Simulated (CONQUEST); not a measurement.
GaAgS2: equation of state with PBE

GaAgS2:

```
Ag Ga S
1.0
     5.75400    0.00000    0.00000
     0.00000    5.75400    0.00000
     0.00000    0.00000   10.29500
Ag Ga S
4 4 8
Direct
  0.00000 0.50000 0.25000
  0.50000 0.00000 0.75000
  0.00000 0.00000 0.00000
  0.50000 0.50000 0.50000
  0.00000 0.50000 0.75000
  0.50000 0.00000 0.25000
  0.00000 0.00000 0.50000
  0.50000 0.50000 0.00000
  0.25000 0.80400 0.37500
  0.75000 0.30400 0.87500
  0.19600 0.25000 0.62500
  0.69600 0.75000 0.12500
  0.25000 0.69600 0.87500
  0.75000 0.19600 0.37500
  0.30400 0.25000 0.12500
  0.80400 0.75000 0.62500
```

* Program: CONQUEST 1.3
* Task: equation of state
* Functional: PBE
* Potentials or basis: PseudoDojo NC PBE, DZ, grid of 60 × 60 × 96 points
* k mesh: 5 × 5 × 3
* Occupations: fermi-dirac, width 0.05 eV
* Spin: no spin polarisation
* Solver: diagonalisation
* SCF tolerance: 1e-06

- Equilibrium volume: 23.66 Å³/atom (rough: see the caveat)
- Bulk modulus at fixed shape and positions: 55 GPa (rough)

Energy against volume, from the lowest point:
```tsv
volume (Å³/atom)	energy (meV/atom)
20.025	125.51
20.451	91.49
20.877	63.26
21.303	40.74
21.729	23.00
22.155	9.51
22.581	0.00
```

All runs of the series together: 15 min on 1 thread of Intel(R) Xeon(R) Platinum 8259CL CPU @ 2.50GHz (Skylake/Cascade Lake) (shared host).

Caveat: the minimum lies near or beyond the end of the volumes run; the atomic basis is small; the cell was scaled at fixed shape and fractional positions, which overstates the stiffness of a crystal with free parameters, most of all of layers and chains; the basis of atomic orbitals isn't converged, which shifts pressures, moduli and gaps.
